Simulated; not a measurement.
**Zn2SeS: the effect of functional**

The system is Zn2SeS.

```
Se Zn S
1.0
     3.90929    0.00000    0.00000
     0.00000    3.90929    0.00000
     0.00000    0.00000    5.52212
Se Zn S
1 2 1
Direct
  0.00000 0.00000 0.50000
  0.00000 0.50000 0.23694
  0.50000 0.00000 0.76306
  0.50000 0.50000 0.00000
```

The cell comes from a database or a generator and needn't be the stable form of this composition.

Alike in all runs:

```yaml
Program: an electronic-structure code
Task: band structure
Potentials_or_basis: all-electron LAPW, scalar-relativistic
Cutoff: 292 eV
Basis_error_allowed: 0.002 eV/atom
k_mesh: 7 × 7 × 5
Occupations: fermi-dirac, width 0.05 eV
Spin: no spin polarisation
```

Problem. One run gave: gap on the mesh 1.37 eV; pressure -3.6 GPa. Which functional did it use?
A. r2SCAN
B. LDA
C. PBEsol

Solution. B.

```csv
functional,gap on the mesh (eV),pressure (GPa)
PBEsol,1.49,-1.2
LDA,1.37,-3.6
r2SCAN,2.18,0.1
```

A k mesh can miss the band edges.

Not every run made on this cell is shown here.

Wall time of the runs with 4 atoms in the input: LDA band structure, 44 s; PBEsol band structure, 44 s; r2SCAN band structure, 49 s. They ran on 2 threads of Arm Neoverse V2. The times give a sense of scale, and aren't a controlled comparison. The hosts were shared, so the times are rough. The program was a development build.
